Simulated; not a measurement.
**Sb2WO6: field gradients at two levels of theory**

Cell: a computed structure from the Materials Project (it need not be an observed phase).

Space group P2_1 (No. 4); a = 5.5575, b = 4.9745, c = 9.2543 Å, β = 96.47°.

| site | Wyckoff | site symmetry | x | y | z |
| --- | --- | --- | --- | --- | --- |
| Sb1 | 2a | 1 | 0.6113 | 0.9493 | 0.1681 |
| Sb2 | 2a | 1 | 0.1132 | 0.5497 | 0.1665 |
| W | 2a | 1 | 0.7560 | 0.5374 | 0.5086 |
| O7 | 2a | 1 | 0.4653 | 0.2795 | 0.4420 |
| O8 | 2a | 1 | 0.9650 | 0.2254 | 0.4406 |
| O11 | 2a | 1 | 0.7638 | 0.3496 | 0.6872 |
| O12 | 2a | 1 | 0.7326 | 0.6425 | 0.3112 |
| O15 | 2a | 1 | 0.3876 | 0.6862 | 0.0605 |
| O16 | 2a | 1 | 0.8900 | 0.8194 | 0.0644 |

One atom of each set is listed.

First run. Method: Kohn–Sham DFT, PBE, plane waves and PAW, scalar-relativistic, 420 eV cutoff, Γ-centred 5×5×3 k-points, Fermi–Dirac smearing 0.02 eV.

```tsv
site	V_zz (10²¹ V/m²)	η
Sb1	-34.1	0.37
Sb2	-35.5	0.33
W	-22.5	0.89
O7	2.73	0.48
O8	3.33	0.38
O11	4.71	0.59
O12	6.21	0.41
O15	-8.57	0.69
O16	-8.48	0.76
```

Second run. The same atoms and settings, except that the functional is r2SCAN and the cutoff is 500 eV.

(1) Given the first result, estimate the second.

Results:

(1) 

```tsv
site	V_zz	η	change of V_zz
Sb1	-36.4	0.36	-2.31
Sb2	-37.8	0.32	-2.32
W	-23.3	0.85	-0.74
O7	2.91	0.47	+0.18
O8	3.54	0.34	+0.21
O11	4.93	0.58	+0.22
O12	6.43	0.37	+0.22
O15	-8.61	0.71	-0.04
O16	-8.52	0.78	-0.04
```

The largest change of V_zz is on Sb2, from -35.5 to -37.8. In per cent, |V_zz| changes by +7 on Sb, +3 on W, 0 to +7 on O (all sites that start above 0.5).

Without spin–orbit coupling the gradients at and beside W can be off by some per cent, at some sites by more. With these PAW files V_zz is typically within 2 to 3 % of all-electron values, but misses above 10 % occur on Sb.
For the first run: At this cell the principal stresses reach 5 GPa in size with PBE, which can matter for small gradients. The largest force is 0.6 eV/Å, so the atoms aren't at the calculated equilibrium and relaxing them would move these values.
For the second run: The largest force is 0.4 eV/Å, so the atoms aren't at the calculated equilibrium and relaxing them would move these values.

Of two timed runs behind this (inputs of 18 atoms), the shorter took 2.1 min of wall time and the longer 4.1 min, on one thread of Arm Neoverse V1. Launch command: `dft run input.yaml --threads 1 --pin off --max-ram 2560MiB --backend cpu --events-out ev --progress --plain --runs-dir out`. The hosts were shared, so the times are rough. The program was a development build.
